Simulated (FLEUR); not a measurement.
Here is a FLEUR MaX-R8.1 (later development tree) calculation.

File inp.xml:

```xml
<?xml version="1.0" encoding="UTF-8" standalone="no"?>
<fleurInput fleurInputVersion="0.39">
   <comment>
      IrRu                                                                                                
   </comment>
   <calculationSetup>
      <cutoffs Kmax="4.28" Gmax="13.3" GmaxXC="13.3" numbands="0"/>
      <scfLoop itmax="80" minDistance="0.0001" maxIterBroyd="30" imix="Anderson" alpha="0.05" precondParam="0.0" spinf="2.0" sdNocoIR="T"/>
      <coreElectrons ctail="F" frcor="F" kcrel="0" coretail_lmax="0"/>
      <xcFunctional name="LibXC" relativisticCorrections="F">
         <LibXCName exchange="mgga_x_r2scan" correlation="mgga_c_r2scan"/>
         <AuxGGA exchange="117" correlation="130"/>
      </xcFunctional>
      <magnetism jspins="1"/>
      <soc l_soc="F" theta="0.0" phi="0.0" spav="F"/>
      <expertModes spex="0" secvar="F"/>
      <geometryOptimization l_f="F" forcealpha="1.0" forcemix="BFGS" epsdisp="0.00001" epsforce="0.00001"/>
      <ldaU l_linMix="F" mixParam="0.05" spinf="1.0"/>
   </calculationSetup>
   <cell>
      <bzIntegration valenceElectrons="47.0" mode="hist" fermiSmearingEnergy="0.00183747">
         <kPointListSelection listName="default-1"/>
         <!-- k-points included here -->
         <xi:include xmlns:xi="http://www.w3.org/2001/XInclude" href="kpts.xml"> </xi:include>
      </bzIntegration>
      <!-- symmetry operations included here -->
      <xi:include xmlns:xi="http://www.w3.org/2001/XInclude" href="sym.xml"> </xi:include>
      <bulkLattice scale="1.0">
         <bravaisMatrix>
            <row-1>    5.1493356626469042     0.0000000000000000     0.0000000000000000</row-1>
            <row-2>   -2.5746678313234521     4.4594554964695678     0.0000000000000000</row-2>
            <row-3>    0.0000000000000000     0.0000000000000000     8.1838324767443051</row-3>
         </bravaisMatrix>
      </bulkLattice>
   </cell>
   <atomSpecies>
      <species name="Iridium (Ir)" element="Ir" atomicNumber="77">
         <mtSphere radius="2.4" gridPoints="793" logIncrement="0.017"/>
         <atomicCutoffs lmax="10" lnonsphr="10"/>
         <electronConfig flipSpins="F">
            <coreConfig>(1s1/2) (2s1/2) (2p1/2) (2p3/2) (3s1/2) (3p1/2) (3p3/2) (4s1/2) (3d3/2) (3d5/2) (4p1/2) (4p3/2) (4d3/2) (4d5/2)</coreConfig>
            <valenceConfig>(4f5/2) (4f7/2) (5s1/2) (5p1/2) (5p3/2) (6s1/2) (5d3/2) (5d5/2)</valenceConfig>
            <stateOccupation state="(5d3/2)" spinUp="1.400000" spinDown="1.400000"/>
            <stateOccupation state="(5d5/2)" spinUp="2.100000" spinDown="2.100000"/>
         </electronConfig>
         <energyParameters s="6" p="6" d="5" f="5"/>
         <lo type="SCLO" l="0" n="5" eDeriv="0"/>
         <lo type="SCLO" l="0" n="5" eDeriv="1"/>
         <lo type="SCLO" l="1" n="5" eDeriv="0"/>
         <lo type="SCLO" l="1" n="5" eDeriv="1"/>
         <lo type="SCLO" l="3" n="4" eDeriv="0"/>
         <lo type="SCLO" l="3" n="4" eDeriv="1"/>
         <lo type="SCLO" l="2" n="5" eDeriv="2"/>
      </species>
      <species name="Ruthenium (Ru)" element="Ru" atomicNumber="44">
         <mtSphere radius="2.29" gridPoints="757" logIncrement="0.017"/>
         <atomicCutoffs lmax="9" lnonsphr="9"/>
         <electronConfig flipSpins="F">
            <coreConfig>(1s1/2) (2s1/2) (2p1/2) (2p3/2) (3s1/2) (3p1/2) (3p3/2) (3d3/2) (3d5/2)</coreConfig>
            <valenceConfig>(4s1/2) (4p1/2) (4p3/2) (5s1/2) (4d3/2) (4d5/2)</valenceConfig>
            <stateOccupation state="(5s1/2)" spinUp="0.500000" spinDown="0.500000"/>
            <stateOccupation state="(4d3/2)" spinUp="1.400000" spinDown="1.400000"/>
            <stateOccupation state="(4d5/2)" spinUp="2.100000" spinDown="2.100000"/>
         </electronConfig>
         <energyParameters s="5" p="5" d="4" f="4"/>
         <lo type="SCLO" l="0" n="4" eDeriv="0"/>
         <lo type="SCLO" l="1" n="4" eDeriv="0"/>
         <lo type="SCLO" l="1" n="4" eDeriv="1"/>
         <lo type="SCLO" l="2" n="4" eDeriv="2"/>
         <lo type="SCLO" l="3" n="4" eDeriv="2"/>
      </species>
   </atomSpecies>
   <atomGroups>
      <atomGroup species="Iridium (Ir)">
         <relPos label="                   1">.0000000000 .0000000000 1.000/2.000</relPos>
         <force calculate="T" relaxXYZ="TTT"/>
      </atomGroup>
      <atomGroup species="Ruthenium (Ru)">
         <relPos label="                   2">-1.000/3.000 1.000/3.000 .0000000000</relPos>
         <force calculate="T" relaxXYZ="TTT"/>
      </atomGroup>
   </atomGroups>
   <output dos="F" band="F" slice="F">
      <checks vchk="F" cdinf="F"/>
      <bandDOS minEnergy="-.5*Htr" maxEnergy="0.5*Htr" sigma="0.015" storeEVData="T"/>
      <vacuumDOS vacdos="F" integ="F" star="F" nstars="0" locx1="0.0" locy1="0.0" locx2="0.0" locy2="0.0" nstm="0" tworkf="0.0"/>
      <unfoldingBand unfoldBand="F" supercellX="1" supercellY="1" supercellZ="1"/>
      <plotting iplot="0" polar="F">
         <plot TwoD="T" vec1="  1.0  0.0  0.0" vec2="  0.0  1.0  0.0" vec3="  0.0  0.0  1.0" zero="  0.0  0.0  0.0" file="plot"/>
      </plotting>
      <chargeDensitySlicing numkpt="0" minEigenval="0.0" maxEigenval="0.0" nnne="0" pallst="F"/>
      <specialOutput eonly="F"/>
      <moessbauerParams electricFieldGradient="T" isomerShift="T" coreHyperfine="T" valenceHyperfine="T"/>
      <magneticCircularDichroism mcd="F" energyLo="-10.0" energyUp="0.0"/>
   </output>
  <!-- We include the file relax.xml here to enable relaxations (see documentation) -->
  <xi:include xmlns:xi="http://www.w3.org/2001/XInclude" href="relax.xml"> <xi:fallback/> </xi:include>
</fleurInput>
```

Contents of crystal.txt:

```
IrRu
&input cartesian=F /
2.7249110840  0.0000000000  0.0000000000
-1.3624555420  2.3598422218  0.0000000000
0.0000000000  0.0000000000  4.3306976446
1.8897261246
1.0 1.0 1.0

2
77 0.0000000000  0.0000000000  0.5000000000
44 0.6666666667  0.3333333333  0.0000000000

&kpt div1=11 div2=11 div3=6 gamma=T /
```

inp.xml (bands)

```
<?xml version="1.0" encoding="UTF-8" standalone="no"?>
<fleurInput fleurInputVersion="0.39">
   <comment>
      IrRu                                                                                                
   </comment>
   <calculationSetup>
      <cutoffs Kmax="4.28" Gmax="13.3" GmaxXC="13.3" numbands="0"/>
      <scfLoop itmax="80" minDistance="0.0001" maxIterBroyd="30" imix="Anderson" alpha="0.05" precondParam="0.0" spinf="2.0" sdNocoIR="T"/>
      <coreElectrons ctail="F" frcor="F" kcrel="0" coretail_lmax="0"/>
      <xcFunctional name="LibXC" relativisticCorrections="F">
         <LibXCName exchange="mgga_x_r2scan" correlation="mgga_c_r2scan"/>
         <AuxGGA exchange="117" correlation="130"/>
      </xcFunctional>
      <magnetism jspins="1"/>
      <soc l_soc="F" theta="0.0" phi="0.0" spav="F"/>
      <expertModes spex="0" secvar="F"/>
      <geometryOptimization l_f="F" forcealpha="1.0" forcemix="BFGS" epsdisp="0.00001" epsforce="0.00001"/>
      <ldaU l_linMix="F" mixParam="0.05" spinf="1.0"/>
   </calculationSetup>
   <cell>
      <bzIntegration valenceElectrons="47.0" mode="hist" fermiSmearingEnergy="0.00183747">
         <kPointListSelection listName="path-1"/>
         <!-- k-points included here -->
         <xi:include xmlns:xi="http://www.w3.org/2001/XInclude" href="kpts.xml"> </xi:include>
      </bzIntegration>
      <!-- symmetry operations included here -->
      <xi:include xmlns:xi="http://www.w3.org/2001/XInclude" href="sym.xml"> </xi:include>
      <bulkLattice scale="1.0">
         <bravaisMatrix>
            <row-1>    5.1493356626469042     0.0000000000000000     0.0000000000000000</row-1>
            <row-2>   -2.5746678313234521     4.4594554964695678     0.0000000000000000</row-2>
            <row-3>    0.0000000000000000     0.0000000000000000     8.1838324767443051</row-3>
         </bravaisMatrix>
      </bulkLattice>
   </cell>
   <atomSpecies>
      <species name="Iridium (Ir)" element="Ir" atomicNumber="77">
         <mtSphere radius="2.4" gridPoints="793" logIncrement="0.017"/>
         <atomicCutoffs lmax="10" lnonsphr="10"/>
         <electronConfig flipSpins="F">
            <coreConfig>(1s1/2) (2s1/2) (2p1/2) (2p3/2) (3s1/2) (3p1/2) (3p3/2) (4s1/2) (3d3/2) (3d5/2) (4p1/2) (4p3/2) (4d3/2) (4d5/2)</coreConfig>
            <valenceConfig>(4f5/2) (4f7/2) (5s1/2) (5p1/2) (5p3/2) (6s1/2) (5d3/2) (5d5/2)</valenceConfig>
            <stateOccupation state="(5d3/2)" spinUp="1.400000" spinDown="1.400000"/>
            <stateOccupation state="(5d5/2)" spinUp="2.100000" spinDown="2.100000"/>
         </electronConfig>
         <energyParameters s="6" p="6" d="5" f="5"/>
         <lo type="SCLO" l="0" n="5" eDeriv="0"/>
         <lo type="SCLO" l="0" n="5" eDeriv="1"/>
         <lo type="SCLO" l="1" n="5" eDeriv="0"/>
         <lo type="SCLO" l="1" n="5" eDeriv="1"/>
         <lo type="SCLO" l="3" n="4" eDeriv="0"/>
         <lo type="SCLO" l="3" n="4" eDeriv="1"/>
         <lo type="SCLO" l="2" n="5" eDeriv="2"/>
      </species>
      <species name="Ruthenium (Ru)" element="Ru" atomicNumber="44">
         <mtSphere radius="2.29" gridPoints="757" logIncrement="0.017"/>
         <atomicCutoffs lmax="9" lnonsphr="9"/>
         <electronConfig flipSpins="F">
            <coreConfig>(1s1/2) (2s1/2) (2p1/2) (2p3/2) (3s1/2) (3p1/2) (3p3/2) (3d3/2) (3d5/2)</coreConfig>
            <valenceConfig>(4s1/2) (4p1/2) (4p3/2) (5s1/2) (4d3/2) (4d5/2)</valenceConfig>
            <stateOccupation state="(5s1/2)" spinUp="0.500000" spinDown="0.500000"/>
            <stateOccupation state="(4d3/2)" spinUp="1.400000" spinDown="1.400000"/>
            <stateOccupation state="(4d5/2)" spinUp="2.100000" spinDown="2.100000"/>
         </electronConfig>
         <energyParameters s="5" p="5" d="4" f="4"/>
         <lo type="SCLO" l="0" n="4" eDeriv="0"/>
         <lo type="SCLO" l="1" n="4" eDeriv="0"/>
         <lo type="SCLO" l="1" n="4" eDeriv="1"/>
         <lo type="SCLO" l="2" n="4" eDeriv="2"/>
         <lo type="SCLO" l="3" n="4" eDeriv="2"/>
      </species>
   </atomSpecies>
   <atomGroups>
      <atomGroup species="Iridium (Ir)">
         <relPos label="                   1">.0000000000 .0000000000 1.000/2.000</relPos>
         <force calculate="T" relaxXYZ="TTT"/>
      </atomGroup>
      <atomGroup species="Ruthenium (Ru)">
         <relPos label="                   2">-1.000/3.000 1.000/3.000 .0000000000</relPos>
         <force calculate="T" relaxXYZ="TTT"/>
      </atomGroup>
   </atomGroups>
   <output dos="F" band="T" slice="F">
      <checks vchk="F" cdinf="F"/>
      <bandDOS minEnergy="-.5*Htr" maxEnergy="0.5*Htr" sigma="0.015" storeEVData="T"/>
      <vacuumDOS vacdos="F" integ="F" star="F" nstars="0" locx1="0.0" locy1="0.0" locx2="0.0" locy2="0.0" nstm="0" tworkf="0.0"/>
      <unfoldingBand unfoldBand="F" supercellX="1" supercellY="1" supercellZ="1"/>
      <plotting iplot="0" polar="F">
         <plot TwoD="T" vec1="  1.0  0.0  0.0" vec2="  0.0  1.0  0.0" vec3="  0.0  0.0  1.0" zero="  0.0  0.0  0.0" file="plot"/>
      </plotting>
      <chargeDensitySlicing numkpt="0" minEigenval="0.0" maxEigenval="0.0" nnne="0" pallst="F"/>
      <specialOutput eonly="F"/>
      <moessbauerParams electricFieldGradient="T" isomerShift="T" coreHyperfine="T" valenceHyperfine="T"/>
      <magneticCircularDichroism mcd="F" energyLo="-10.0" energyUp="0.0"/>
   </output>
  <!-- We include the file relax.xml here to enable relaxations (see documentation) -->
  <xi:include xmlns:xi="http://www.w3.org/2001/XInclude" href="relax.xml"> <xi:fallback/> </xi:include>
</fleurInput>
```

Potentials or basis: all-electron, FLAPW.

Run with:

```sh
$ inpgen -f crystal.txt -profile fastHighL
$ # inp.xml edited to the form shown
$ fleur_MPI
$ fleur_MPI   # second run, on inp.xml (bands)
```

Task: Predict the band gap along the path.

Result: None (metal or under the smearing width).

Levels at the corners of the path, in eV from the Fermi level:
```csv
point,band 21,band 22,band 23,band 24,band 25,band 26
Γ,-2.49,-2.49,-2.21,-2.21,0.21,0.65
M,-2.86,-2.38,0.85,1.41,1.44,3.45
K,-3.42,-1.80,0.43,0.45,0.87,4.94
Γ,-2.49,-2.49,-2.21,-2.21,0.21,0.65
A,-3.45,-3.32,-3.32,-0.22,-0.22,0.07
L,-1.49,-0.62,-0.15,1.02,1.38,2.37
H,-3.19,-2.04,-1.78,0.52,0.77,7.89
A,-3.45,-3.32,-3.32,-0.22,-0.22,0.07
L,-1.49,-0.62,-0.15,1.02,1.38,2.37
M,-2.86,-2.38,0.85,1.41,1.44,3.45
K,-3.42,-1.80,0.43,0.45,0.87,4.94
H,-3.19,-2.04,-1.78,0.52,0.77,7.89
```

Caveat: the meta-GGA is that of a development version, with a GGA for the radial functions and cores and without core tails; spin-orbit coupling is left out, which moves the levels of the heavy elements.

Run time: the r2SCAN band structure behind this (2 atoms in its input) took 1.8 min of wall time on one thread of Arm Neoverse V1. Command: `inpgen -f crystal.txt -profile fastHighL; fleur_MPI; fleur_MPI (bands)`. The host was shared, so the time is rough.
